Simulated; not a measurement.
**A two-dimensional sheet of SnSeS: a line through a two-coordinate scan**

Aim: follow the energy of a two-dimensional sheet of SnSeS (3 atoms in the cell) along one coordinate, thickness: height of S3 above Se1, all heights scaled alike, with the other held at lattice constant a of the sheet (both vectors scaled alike) = 3.808 Å.

Program: an electronic-structure code. Level of theory: DFT PBE+D3(BJ), scalar-relativistic, plane waves, PAW. These are calculated values, not measurements.

17 further runs of the same task are left out: 17 set aside as unsound or not needed.

### 1 The starting structure

It takes space group P3m1 (No. 156, trigonal). Conventional cell: a = 3.808 Å, b = 3.808 Å, c = 32.146 Å, α = 90.00°, β = 90.00°, γ = 120.00°. Se (site symmetry 3m) has 3 Sn at 2.67 Å as nearest neighbours. Sn (site symmetry 3m) has 3 S at 2.59 Å and 3 Se at 2.67 Å as nearest neighbours. S (site symmetry 3m) has 3 Sn at 2.59 Å as nearest neighbours.

Coordinates:

```cif
data_structure
_symmetry_space_group_name_H-M 'P 1'
_symmetry_Int_Tables_number 1
_cell_length_a 3.8080
_cell_length_b 3.8080
_cell_length_c 32.1458
_cell_angle_alpha 90.000
_cell_angle_beta 90.000
_cell_angle_gamma 120.000
_cell_volume 403.69
loop_
_atom_site_label
_atom_site_type_symbol
_atom_site_fract_x
_atom_site_fract_y
_atom_site_fract_z
_atom_site_occupancy
Se1 Se 0.00000 0.00000 0.45509 1
Sn1 Sn 0.33333 0.66667 0.50223 1
S1 S 0.66667 0.33333 0.54478 1
```

This is the geometry of the first run shown, built on a cell relaxed beforehand with the same method.

### 2 The scan

Atoms count from 1 in the order of the input.

The lattice constant and the thickness of a sheet are varied, nothing relaxed.

- lattice constant a of the sheet (both vectors scaled alike): 7 values from 3.558 to 3.932 Å
- thickness: height of S3 above Se1, all heights scaled alike: 7 values from 2.883 to 3.284 Å

Nothing else is relaxed. Points are written as (first, second).

### 3 Point (3.808 Å, 2.883 Å)

The sheet is isolated along c: the input cuts the Coulomb interaction between periodic copies.

input.yaml

```yaml
crystal:
  lattice:
    - [3.808, 0.0, 0.0]
    - [-1.904, 3.2978247376, 0.0]
    - [0.0, 0.0, 32.1457782721]
  atoms:
    - { symbol: Se, position: [0.0, 0.0, 0.4550936658] }
    - { symbol: Sn, position: [0.3333333333, 0.6666666667, 0.5022251962] }
    - { symbol: S, position: [0.6666666667, 0.3333333333, 0.5447788486] }
  periodic: [true, true, false]
basis:
  ecutwfc: 420
kpoints:
  mp_grid: { grid: [9, 9, 1] }
hamiltonian:
  xc: pbe
  dispersion: d3bj
scf:
  occupations: { method: gaussian, width: 0.02 }
output:
  forces: true
  stress: true
  eigenvalues: true
```

On the command line:

```sh
$ dft run input.yaml --threads 1 --pin off --max-ram 3072MiB --backend cpu --events-out ev --progress --plain --runs-dir out
```

The program printed:

```text
Warning: RAYON_NUM_THREADS=1 ignored (pool sized by the plan → 1); use --threads N
Engine: dft, aarch64-unknown-linux-gnu
Pseudopotentials: kind: paw
Pseudopotential: Se, paw, valence charge 16, recommended cutoff 420 eV (normal), Se.paw
Pseudopotential: Sn, paw, valence charge 14, recommended cutoff 420 eV (normal), Sn.paw
Pseudopotential: S, paw, valence charge 6, recommended cutoff 420 eV (normal), S.paw
Functional definition: PBE
  parameter kappa = 0.804
  parameter beta = 0.06672455060314922
  exchange = pbe_x(kappa = kappa, mu = beta*pi^2/3)
  correlation = pbe_c(beta = beta)
Crystal: 3 atoms, lattice volume = 403.690 Å³
Basis set: ecut = 420 eV, 7883 PW (Γ), exchange–correlation on 54×54×432 points (8 copies of the dense FFT grid, shifted against one another)
Bands: 22, of which v1, the nominal top of the filled ones, is band 18 counted from 1 (17 counted from 0)
Symmetry: 6 space group operations
Space group: P3m1 (ITA 156), of the structure as read, at distance tolerance 7.4e-5 Å
k-points: 12 of 81 (time reversal used)
Non-local potential: Se, projectors of the file, l = 0: 2, l = 1: 2, l = 2: 3, l = 3: 1
Non-local potential: Sn, projectors of the file, l = 0: 2, l = 1: 2, l = 2: 2, l = 3: 2
Non-local potential: S, projectors of the file, l = 0: 2, l = 1: 2, l = 2: 2
PAW form: soft (Blöchl's): semilocal exchange-correlation on the pseudo side does not see the compensation charge
PAW one-centre angular grid: Se, 590 points (default); XC on 64 Gauss nodes
PAW one-centre angular grid: Sn, 590 points (default); XC on 64 Gauss nodes
PAW one-centre angular grid: S, 110 points (default); XC on 64 Gauss nodes
Initial density: superposition of atomic densities (neutral atoms: chi_scale 0, normalization atom), corrected by the library's trained network
Initial wavefunctions: pseudopotential atomic-orbital guess
Functional: x = pbe(κ = 0.804, μ = 0.2195149727645171), c = pbe(β = 0.06672455060314922)
SCF iter   1: F=—  HF=-12397.033716 eV  |F-HF|=—  |Δ(HF+E_count)|=         —  Δρ=9.38e-4  dr2=2.37e-2  ethr=1.77e-3  ⟨swp⟩=17.7  Hψ=2345  notcnv=0
preconditioner: auto → Resta (q_TF=auto, 1.824 Å⁻¹)  ε∞=1.6  [insulator: Δε(μ)=1.399 eV  Ē_g=9.636 eV  σ=0.020 eV  W_gap=1.00  n_scr=18 (ndim 8)  ℏωp=7.4 eV  f_vac=0.793  D(μ)=0.00/eV (n_scr^D=0)  ε∞_Penn≈1.6  vacuum switching on, ρ_ref=6.7e-3 e/Å³]
SCF iter   2: F=—  HF=-12397.037876 eV  |F-HF|=—  |Δ(HF+E_count)|=   4.16e-3  Δρ=1.37e-3  dr2=6.95e-2  ethr=6.58e-5  ⟨swp⟩=5.5  Hψ=717  notcnv=0
SCF iter   3: F=—  HF=-12397.029966 eV  |F-HF|=—  |Δ(HF+E_count)|=   7.91e-3  Δρ=2.97e-4  dr2=5.70e-4  ethr=6.58e-5  ⟨swp⟩=3.8  Hψ=409  notcnv=0
SCF iter   4: F=—  HF=-12397.030622 eV  |F-HF|=—  |Δ(HF+E_count)|=   6.56e-4  Δρ=1.40e-4  dr2=1.51e-4  ethr=1.58e-6  ⟨swp⟩=3.5  Hψ=621  notcnv=0
SCF iter   5: F=—  HF=-12397.030673 eV  |F-HF|=—  |Δ(HF+E_count)|=   5.12e-5  Δρ=5.68e-5  dr2=1.52e-5  ethr=4.18e-7  ⟨swp⟩=3.0  Hψ=477  notcnv=0
SCF iter   6: F=—  HF=-12397.030693 eV  |F-HF|=—  |Δ(HF+E_count)|=   1.97e-5  Δρ=2.84e-5  dr2=6.30e-6  ethr=4.22e-8  ⟨swp⟩=2.8  Hψ=521  notcnv=0
SCF iter   7: F=—  HF=-12397.030691 eV  |F-HF|=—  |Δ(HF+E_count)|=   2.23e-6  Δρ=6.33e-6  dr2=3.03e-7  ethr=1.75e-8  ⟨swp⟩=3.2  Hψ=540  notcnv=0
SCF iter   8: F=-12397.030691 eV  HF=-12397.030691 eV  |F-HF|=7.86e-8  |Δ(HF+E_count)|=   2.17e-7  Δρ=2.01e-6  dr2=3.30e-8  ethr=2.78e-10  ⟨swp⟩=10.8  Hψ=1554  notcnv=0
SCF 1 converged in 8 iterations: F = -12397.030691 eV  dr2 = 3.30e-8
SCF converged after 8 iterations
Free energy (F): -12397.030691 eV
Harris-Foulkes:  -12397.030691 eV  (|F-HF|=7.86e-8)
Internal energy: -12397.030691 eV  (E = F + TS)
E sigma→0 (E₀):  -12397.030691 eV
Fermi energy:    -5.839815 eV
--- Per-component energies (eV) ---
  E_band       = -983.722749
  E_kinetic    = 413.201074
  E_local      = -65926.205254  (includes V_loc(G=0)·N_el)
  E_nonlocal   = -597.909935
  E_hartree    = 32778.567935
  E_xc         = -582.212389
  E_vxc        = -279.943748  (∫ρ·V_xc dr)
  E_paw        = -6653.595569  (= ΣΔE_a)
  E_vpaw       = -149.999383  (= ΣTr[D̂ρ^β])
  E_aug_tail   = -0.000601  (compensation charges beyond the density's cutoff)
  E_ewald      = 28171.840058
  E_disp       = -0.716010  (pairwise vdW)
  E_smearing   = -0.000000  (= −TS)
  E_closure    = 0.000000  (closes the sum)
  Σ components = -12397.030691   (vs F -12397.030691, Δ=0.00e0)
--- Forces (eV/Å), atoms counted from 1 ---
  atom   1  Se    -0.00000000    -0.00000000    -0.84100447
  atom   2  Sn     0.00000000    -0.00000000     0.11756062
  atom   3  S      0.00000000     0.00000000     0.72341112
  max |Σ_I F_I| component: 3.27e-5 eV/Å
--- 2D stress c σ (N/m, compression-positive) ---
        0.163359       0.000000       0.000000
        0.000000       0.163359       0.000000
        0.000000       0.000000       0.000000
  P = ½ c Tr σ = 0.1634 N/m
--- Band table (eV; the first three rows and the last of 12) ---
  k-point 0: bands = ["-52.8516", "-52.8516", "-52.8045", "-52.8045", "-52.7868", "-27.4531", "-27.4531", "-27.4240", "-27.4012", "-27.4012", "-20.0140", "-18.2804", "-11.3590", "-7.4263", "-7.4263", "-7.1267", "-6.5693", "-6.5693", "-4.7012", "-3.2508", "-1.6286", "-1.6286"]
  k-point 1: bands = ["-52.8516", "-52.8515", "-52.8045", "-52.8045", "-52.7868", "-27.4600", "-27.4492", "-27.4202", "-27.4035", "-27.3998", "-19.8907", "-18.1988", "-11.4455", "-8.2259", "-7.7264", "-7.1956", "-7.0525", "-6.5251", "-4.1741", "-2.6320", "-1.6816", "-1.3170"]
  k-point 2: bands = ["-52.8516", "-52.8513", "-52.8046", "-52.8045", "-52.7867", "-27.4788", "-27.4418", "-27.4151", "-27.4033", "-27.3935", "-19.5346", "-17.9938", "-11.8636", "-9.3977", "-8.2766", "-8.0420", "-6.9754", "-6.5617", "-4.1438", "-2.1579", "-0.7164", "-0.6434"]
  k-point 11: bands = ["-52.8512", "-52.8512", "-52.8046", "-52.8046", "-52.7864", "-27.4782", "-27.4776", "-27.3951", "-27.3938", "-27.3883", "-17.9391", "-17.8373", "-13.6729", "-10.2267", "-10.0003", "-9.6258", "-7.0878", "-6.9522", "-3.9170", "-0.3416", "-0.1822", "0.5565"]
```

Wall time 11 s (1 thread of Arm Neoverse V2, shared host); peak memory 0.51 GiB.

This gives gap on the mesh 1.37 eV; ionisation potential 6.68 eV (top face), 6.37 eV (bottom face); electron affinity 5.31 eV (top face), 5.00 eV (bottom face).

### 4 The run at (3.808 Å, 2.950 Å)

input.yaml

```yaml
crystal:
  lattice:
    - [3.808, 0.0, 0.0]
    - [-1.904, 3.2978247376, 0.0]
    - [0.0, 0.0, 32.1457782721]
  atoms:
    - { symbol: Se, position: [0.0, 0.0, 0.4540515383] }
    - { symbol: Sn, position: [0.3333333333, 0.6666666667, 0.5022783904] }
    - { symbol: S, position: [0.6666666667, 0.3333333333, 0.5458209761] }
  periodic: [true, true, false]
basis:
  ecutwfc: 420
kpoints:
  mp_grid: { grid: [9, 9, 1] }
hamiltonian:
  xc: pbe
  dispersion: d3bj
scf:
  occupations: { method: gaussian, width: 0.02 }
output:
  forces: true
  stress: true
  eigenvalues: true
```

On the command line:

```sh
$ dft run input.yaml --threads 1 --pin off --max-ram 3072MiB --backend cpu --events-out ev --progress --plain --runs-dir out
```

The program printed (excerpt; [...] marks lines left out):

```text
Warning: RAYON_NUM_THREADS=1 ignored (pool sized by the plan → 1); use --threads N
[...]
[... 5 set-up lines as earlier in the session ...]
[...]
Crystal: 3 atoms, lattice volume = 403.690 Å³
Basis set: ecut = 420 eV, 7883 PW (Γ), exchange–correlation on 54×54×432 points (8 copies of the dense FFT grid, shifted against one another)
Bands: 22, of which v1, the nominal top of the filled ones, is band 18 counted from 1 (17 counted from 0)
[... 2 set-up lines as earlier in the session ...]
k-points: 12 of 81 (time reversal used)
[...]
SCF iter   1: F=—  HF=-12397.075003 eV  |F-HF|=—  |Δ(HF+E_count)|=         —  Δρ=1.01e-3  dr2=3.10e-2  ethr=1.77e-3  ⟨swp⟩=17.2  Hψ=2285  notcnv=0
[...]
SCF iter   7: F=-12397.071921 eV  HF=-12397.071921 eV  |F-HF|=2.97e-7  |Δ(HF+E_count)|=   1.55e-7  Δρ=4.29e-6  dr2=9.38e-8  ethr=2.78e-10  ⟨swp⟩=9.8  Hψ=1764  notcnv=0
[...]
SCF converged after 7 iterations
Free energy (F): -12397.071921 eV
[...]
E sigma→0 (E₀):  -12397.071921 eV
Fermi energy:    -5.820190 eV
[...]
--- Forces (eV/Å), atoms counted from 1 ---
  atom   1  Se    -0.00000000    -0.00000000    -0.47998180
  atom   2  Sn     0.00000000    -0.00000000     0.06952744
  atom   3  S      0.00000000     0.00000000     0.41042608
[...]
--- 2D stress c σ (N/m, compression-positive) ---
       -0.511880       0.000000       0.000000
        0.000000      -0.511880       0.000000
        0.000000       0.000000       0.000000
  P = ½ c Tr σ = -0.5119 N/m
--- Band table (eV; the first three rows and the last of 12) ---
[... band rows left out ...]
[...]
```

It took 11 s on 1 thread of Arm Neoverse V2, shared host; peak memory 0.51 GiB.

Read from this run: gap on the mesh 1.26 eV; ionisation potential 6.61 eV (top face), 6.29 eV (bottom face); electron affinity 5.36 eV (top face), 5.03 eV (bottom face).

### 5 The run at (3.808 Å, 3.017 Å)

input.yaml

```yaml
crystal:
  lattice:
    - [3.808, 0.0, 0.0]
    - [-1.904, 3.2978247376, 0.0]
    - [0.0, 0.0, 32.1457782721]
  atoms:
    - { symbol: Se, position: [0.0, 0.0, 0.4530094108] }
    - { symbol: Sn, position: [0.3333333333, 0.6666666667, 0.5023315846] }
    - { symbol: S, position: [0.6666666667, 0.3333333333, 0.5468631037] }
  periodic: [true, true, false]
basis:
  ecutwfc: 420
kpoints:
  mp_grid: { grid: [9, 9, 1] }
hamiltonian:
  xc: pbe
  dispersion: d3bj
scf:
  occupations: { method: gaussian, width: 0.02 }
output:
  forces: true
  stress: true
  eigenvalues: true
```

On the command line:

```sh
$ dft run input.yaml --threads 1 --pin off --max-ram 3072MiB --backend cpu --events-out ev --progress --plain --runs-dir out
```

The program printed (excerpt; [...] marks lines left out):

```text
[...]
SCF converged after 7 iterations
Free energy (F): -12397.090808 eV
[...]
E sigma→0 (E₀):  -12397.090808 eV
Fermi energy:    -5.799744 eV
[...]
--- Forces (eV/Å), atoms counted from 1 ---
  atom   1  Se     0.00000000    -0.00000000    -0.13184594
  atom   2  Sn     0.00000000    -0.00000000     0.02778265
  atom   3  S      0.00000000     0.00000000     0.10400666
[...]
--- 2D stress c σ (N/m, compression-positive) ---
       -1.102500       0.000000       0.000000
        0.000000      -1.102500       0.000000
        0.000000       0.000000       0.000000
  P = ½ c Tr σ = -1.1025 N/m
--- Band table (eV; the first three rows and the last of 12) ---
  k-point 0: bands = ["-52.8149", "-52.8149", "-52.7830", "-52.7830", "-52.7709", "-27.3935", "-27.3935", "-27.3652", "-27.3480", "-27.3480", "-19.7452", "-18.2226", "-11.5234", "-7.2415", "-7.2415", "-7.2377", "-6.3731", "-6.3731", "-4.6848", "-3.1050", "-1.5504", "-1.5504"]
[...]
```

Wall time 11 s (1 thread of Arm Neoverse V2, shared host); peak memory 0.51 GiB.

Read from this run: gap on the mesh 1.14 eV; ionisation potential 6.54 eV (top face), 6.20 eV (bottom face); electron affinity 5.40 eV (top face), 5.06 eV (bottom face).

### 6 Point (3.808 Å, 3.084 Å)

input.yaml

```yaml
crystal:
  lattice:
    - [3.808, 0.0, 0.0]
    - [-1.904, 3.2978247376, 0.0]
    - [0.0, 0.0, 32.1457782721]
  atoms:
    - { symbol: Se, position: [0.0, 0.0, 0.4519672833] }
    - { symbol: Sn, position: [0.3333333333, 0.6666666667, 0.5023847788] }
    - { symbol: S, position: [0.6666666667, 0.3333333333, 0.5479052312] }
  periodic: [true, true, false]
basis:
  ecutwfc: 420
kpoints:
  mp_grid: { grid: [9, 9, 1] }
hamiltonian:
  xc: pbe
  dispersion: d3bj
scf:
  occupations: { method: gaussian, width: 0.02 }
output:
  forces: true
  stress: true
  eigenvalues: true
```

On the command line:

```sh
$ dft run input.yaml --threads 1 --pin off --max-ram 3072MiB --backend cpu --events-out ev --progress --plain --runs-dir out
```

The program printed (excerpt; [...] marks lines left out):

```text
Warning: RAYON_NUM_THREADS=1 ignored (pool sized by the plan → 1); use --threads N
[...]
[... 5 set-up lines as earlier in the session ...]
[...]
Crystal: 3 atoms, lattice volume = 403.690 Å³
Basis set: ecut = 420 eV, 7883 PW (Γ), exchange–correlation on 54×54×432 points (8 copies of the dense FFT grid, shifted against one another)
Bands: 22, of which v1, the nominal top of the filled ones, is band 18 counted from 1 (17 counted from 0)
[... 2 set-up lines as earlier in the session ...]
k-points: 12 of 81 (time reversal used)
[...]
SCF iter   1: F=—  HF=-12397.093749 eV  |F-HF|=—  |Δ(HF+E_count)|=         —  Δρ=1.21e-3  dr2=5.47e-2  ethr=1.77e-3  ⟨swp⟩=15.9  Hψ=2206  notcnv=0
[...]
SCF iter   8: F=-12397.088088 eV  HF=-12397.088088 eV  |F-HF|=4.24e-8  |Δ(HF+E_count)|=   3.03e-7  Δρ=1.35e-6  dr2=9.30e-9  ethr=2.78e-10  ⟨swp⟩=9.8  Hψ=1349  notcnv=0
[...]
SCF converged after 8 iterations
Free energy (F): -12397.088088 eV
[...]
E sigma→0 (E₀):  -12397.088088 eV
Fermi energy:    -5.772108 eV
[...]
--- Forces (eV/Å), atoms counted from 1 ---
  atom   1  Se     0.00000000    -0.00000000     0.20130252
  atom   2  Sn    -0.00000000    -0.00000000    -0.00760998
  atom   3  S      0.00000000     0.00000000    -0.19368407
[...]
--- 2D stress c σ (N/m, compression-positive) ---
       -1.613630       0.000000       0.000000
        0.000000      -1.613630       0.000000
        0.000000       0.000000       0.000000
  P = ½ c Tr σ = -1.6136 N/m
--- Band table (eV; the first three rows and the last of 12) ---
[... band rows left out ...]
[...]
```

It took 11 s on 1 thread of Arm Neoverse V2, shared host; peak memory 0.51 GiB.

From the log: gap on the mesh 1.01 eV; ionisation potential 6.45 eV (top face), 6.11 eV (bottom face); electron affinity 5.44 eV (top face), 5.09 eV (bottom face).

[end of part 1 of 2]
